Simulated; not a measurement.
# Li₃Sb

Computed with an electronic-structure code (plane waves, PAW, 420 eV cutoff): PBE, scalar-relativistic, no spin polarisation, 10×10×10 k-mesh, Gaussian smearing of 0.05 eV; PAW files: the program's generated set soft_2.

```
CELL_PARAMETERS angstrom
0.00000 3.27505 3.27505
3.27505 0.00000 3.27505
3.27505 3.27505 0.00000
ATOMIC_POSITIONS crystal
Li 0.50000 0.50000 0.50000
Li 0.25000 0.25000 0.25000
Li 0.75000 0.75000 0.75000
Sb 0.00000 0.00000 0.00000
```

The chain of runs began from a cell as deposited in COD, expanded in volume.

The cell above was scaled in volume, its shape and atoms being fixed by the lattice's symmetry. Energies are counted from the cell above.

The cell is relaxed to zero pressure at this level.

```
V (Å³/atom)  ΔE (meV/atom)  P (GPa)  gap on the mesh (eV)
      16.86            3.0     1.43                  0.74
      17.21            0.7     0.68                  0.73
      17.56            0.0     0.00                  0.72
      17.92              ?        ?                     ?
      18.27            2.7    -1.18                  0.70
```

(1) Fill in the withheld row.

(2) What do the points give for the equilibrium volume, the bulk modulus and its pressure derivative (third-order Birch–Murnaghan)?

Answers:

(1) ΔE (meV/atom): 0.7, P (GPa): -0.62, gap on the mesh (eV): 0.71.

(2) V0 = 17.56 Å³/atom, B0 = 32 GPa, B0′ = 3.9.

B0·V0 = 32.4 GPa × 17.56 Å³ = 3.56 eV/atom sets the scale: near the minimum ΔE ≈ ½ B0 V0 x², with x = V/V0 − 1, and a pressure of 0.3 GPa squeezes the volume by about 1 %. At the ends of the curve: x = −4.0 % predicts 2.8 meV/atom and the run gives 3.0; x = +4.0 % predicts 2.8 meV/atom and the run gives 2.7. The curve is steeper than the parabola on the compressed side and flatter on the expanded side: the bulk modulus rises with pressure.

Kohn–Sham gaps of semilocal functionals lie under measured ones, often by a third or more. Scalar-relativistic only: spin–orbit splittings of the heavy atoms' levels are missing.

Run times: 5 of the runs behind this (PBE single point; inputs of 4 atoms) took 0.91 to 9.2 s of wall time each (median 1 s), on 4 threads of Arm Neoverse V2. Launch command: `dft run input.yaml --threads 4 --pin off --max-ram 7168MiB --backend cpu --events-out ev --progress --plain --runs-dir out`. The hosts were shared, so the times are rough. The program was a development build.
